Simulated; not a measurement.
GdZn under changes of volume

One of the cells (23.680 Å³/atom); the others are scaled copies at fixed shape and fractional positions:

```
Gd Zn
1.0
     3.61800    0.00000    0.00000
     0.00000    3.61800    0.00000
     0.00000    0.00000    3.61800
Gd Zn
1 1
Direct
  0.00000 0.00000 0.00000
  0.50000 0.50000 0.50000
```

- Program: an electronic-structure code
- Functional: PBEsol
- Potentials or basis: built-in PAW
- Cutoff: 420 eV (not typed: the program's choice for these potentials)
- k mesh: 7 × 7 × 7
- Occupations: fermi-dirac, width 0.05 eV
- Spin: collinear spin, ferromagnetic start
- Starting moments: [7.0, 0.0] μB

```csv
volume (Å³/atom),energy over the lowest point (meV/atom),pressure (GPa)
22.259,0.00,-0.4
22.732,3.20,-1.6
23.206,9.81,-2.7
23.680,19.43,-3.7
24.153,31.75,-4.5
24.627,46.47,-5.3
25.100,?,?
```

**Question.** What does the run at 25.100 Å³/atom give?

**Answer.** Energy over the lowest point 63.32 meV/atom; pressure -6.0 GPa.

Worked out: A Birch-Murnaghan fit of order 3 (a polynomial in V^(-2/3)) to the other rows has its minimum at 22.09 Å³/atom, just outside them, with B0 = V·E''(V) = 63 GPa and B' = 4.4. It gives 63.30 meV/atom at 25.100 Å³/atom, against the run's 63.32, and -dE/dV = -6.0 GPa, against -6.0.

Energies are extrapolated to zero smearing.

Caveats: without U or exact exchange the f levels are misplaced, which can close gaps and shift moments and volumes; the PAW data sets come from PBE, with cores solved anew for the run's functional, which leaves a small shift of forces and pressure.

Time and hardware: 7 timed runs behind this (PBEsol single point; inputs of 2 atoms) took 4.6 to 15 s of wall time each (median 6.1 s), on one thread of Intel Xeon at 2.3 GHz. Launch command: `dft run input.yaml --threads 1 --pin off --max-ram 3584MiB --backend cpu --events-out ev --progress --plain --runs-dir out`. The hosts were shared, so the times are rough. The program was a development build.
